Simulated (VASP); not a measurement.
# LiMnO2: equation of state with PBE

LiMnO2:

```
Mn O Li
1.0
     2.72037   -1.40494    0.00000
     2.72037    1.40494    0.00000
    -2.36769    0.00000    4.80626
Mn O Li
1 2 1
Direct
  0.00000 0.00000 0.00000
  0.27363 0.27363 0.76623
  0.72637 0.72637 0.23377
  0.50000 0.50000 0.50000
```

The cell comes from a database or a generator and needn't be the stable form of this composition.

* Program: VASP 6.6.1
* Task: equation of state
* Functional: PBE
* Potentials or basis: VASP PAW PBE potentials, release 64 (Mn_pv, O, Li_sv)
* Cutoff: 520 eV
* k mesh: 11 × 11 × 6
* Occupations: fermi-dirac, width 0.05 eV
* Spin: collinear spin, ferromagnetic start
* Starting moments: [4.0, 0.0, 0.0, 0.0] μB
* Further INCAR settings: ALGO = Normal; EDIFF = 1e-07; NBANDS = 26

| Item | Value |
| --- | --- |
| Equilibrium volume | 9.46 Å³/atom |
| Bulk modulus at fixed shape and positions | 159 GPa |
| Pressure derivative of the bulk modulus | 4.3 |

Energy against volume, from the lowest point:
```csv
volume (Å³/atom),energy (meV/atom)
8.634,42.12
8.817,24.47
9.001,11.90
9.185,3.93
9.368,0.10
9.552,0.00
9.736,3.26
```

All runs of the series together: 32 min on 1 thread of Intel(R) Xeon(R) Platinum 8488C (Sapphire Rapids), on a shared host.

Caveat: the cutoff is under 1.25 times the usual one of these potentials, so pressure, stress and relaxed cells hold a basis-set (Pulay) error; the cell was scaled at fixed shape and fractional positions, which overstates the stiffness of a crystal with free parameters, most of all of layers and chains.
